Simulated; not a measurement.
Si₇Ge: ab initio molecular dynamics

The calculation used an electronic-structure code, DFT PBE, scalar-relativistic, plane waves, PAW. Cutoff 420 eV, shifted (0.5, 0.5, 0.5 steps) 2×2×2 k-points, Fermi–Dirac smearing of 0.039 eV. The mesh is coarse. No spin polarisation.

16 atoms, starting at 1.01 times the perfect crystal's volume (space group P-43m, the cell as given, not relaxed at this level); constant energy, velocities drawn at 450 K, fixed cell; 52 steps of 1.5 fs. The run is short and not equilibrated.

First frame:

```yaml
crystal:
  lattice:
    - [-5.48355, 5.48355, 0.00000]
    - [0.00000, 5.48355, -5.48355]
    - [-5.48355, 0.00000, -5.48355]
  atoms:
    - { symbol: Si, position: [0.62631, 0.62631, 0.12108] }
    - { symbol: Si, position: [0.12631, 0.12631, 0.62108] }
    - { symbol: Si, position: [0.00000, 0.50000, 0.00000] }
    - { symbol: Si, position: [0.50000, 0.00000, 0.50000] }
    - { symbol: Si, position: [0.50000, 0.00000, 0.00000] }
    - { symbol: Si, position: [0.00000, 0.50000, 0.50000] }
    - { symbol: Si, position: [0.50000, 0.50000, 0.00000] }
    - { symbol: Si, position: [0.00000, 0.00000, 0.50000] }
    - { symbol: Si, position: [0.62631, 0.62631, 0.62631] }
    - { symbol: Si, position: [0.12631, 0.12631, 0.12631] }
    - { symbol: Si, position: [0.62631, 0.12108, 0.62631] }
    - { symbol: Si, position: [0.12631, 0.62108, 0.12631] }
    - { symbol: Si, position: [0.12108, 0.62631, 0.62631] }
    - { symbol: Si, position: [0.62108, 0.12631, 0.12631] }
    - { symbol: Ge, position: [0.50000, 0.50000, 0.50000] }
    - { symbol: Ge, position: [0.00000, 0.00000, 0.00000] }
```

```
Mean temperature over the second half                                                                                                                                                                                                                      : 214 K
Mean pressure over the second half (kinetic part included)                                                                                                                                                                                                 : 1.0 GPa
Mean potential energy above the perfect crystal (as given, at volume ratio 1; besides heat the difference comes from the crystal's own forces of up to 0.10 eV/Å and pressure of 1.7 GPa; its own run had another smearing, without effect beside its gap) : 27 meV/atom
Drift of the conserved energy over the run                                                                                                                                                                                                                 : 0.059 meV/atom
Mean-square drift of Ge from first to last step (mean shift of all atoms removed)                                                                                                                                                                          : 0.01 Å²
Mean-square drift of Si from first to last step (mean shift of all atoms removed)                                                                                                                                                                          : 0.01 Å²
```

Pair distribution functions g(r), second half of the run, up to half the cell's height:

```tsv
r (Å)	Ge-Si	Si-Si
2.15	0.0	0.0
2.25	0.0	0.6
2.35	7.3	8.5
2.45	4.9	2.2
2.55	0.8	0.1
2.65	0.0	0.0
2.75	0.0	0.0
2.85	0.0	0.0
2.95	0.0	0.0
3.05	0.0	0.0
```

Along the run (potential energy from its first value; pressure with the kinetic part):

| t (fs) | T (K) | ΔE_pot (meV/atom) | P (GPa) |
| --- | --- | --- | --- |
| 0.0 | 450 | 0.0 | 1.1 |
| 3.0 | 428 | 2.6 | 1.1 |
| 6.0 | 371 | 9.6 | 1.2 |
| 9.0 | 290 | 19.4 | 1.2 |
| 12.0 | 205 | 29.8 | 1.3 |
| 15.0 | 134 | 38.4 | 1.3 |
| 18.0 | 92 | 43.5 | 1.4 |
| 21.0 | 85 | 44.4 | 1.3 |
| 24.0 | 110 | 41.3 | 1.3 |
| 27.0 | 158 | 35.5 | 1.2 |
| 30.0 | 214 | 28.6 | 1.1 |
| 33.0 | 267 | 22.2 | 1.1 |
| 36.0 | 305 | 17.6 | 1.0 |
| 39.0 | 323 | 15.5 | 1.0 |
| 42.0 | 318 | 16.1 | 1.0 |
| 45.0 | 293 | 19.1 | 1.0 |
| 48.0 | 255 | 23.8 | 1.0 |
| 51.0 | 212 | 29.0 | 1.0 |
| 54.0 | 174 | 33.6 | 1.0 |
| 57.0 | 148 | 36.7 | 1.1 |
| 60.0 | 140 | 37.7 | 1.1 |
| 63.0 | 148 | 36.7 | 1.0 |
| 66.0 | 169 | 34.2 | 1.0 |
| 69.0 | 193 | 31.2 | 1.0 |
| 72.0 | 213 | 28.8 | 1.0 |
| 75.0 | 222 | 27.6 | 0.9 |
| 78.0 | 220 | 28.0 | 0.9 |

Wall time of the runs with 16 atoms in the input: PBE single point, 2.4 s; PBE dynamics run, 76 s. They ran on 4 threads (processor not recorded). Launch command: `dft run input.yaml --threads 4 --pin off --max-ram 5120MiB --backend cpu --events-out ev --progress --plain --runs-dir out`. The times give a sense of scale, and aren't a controlled comparison. The program was a development build.
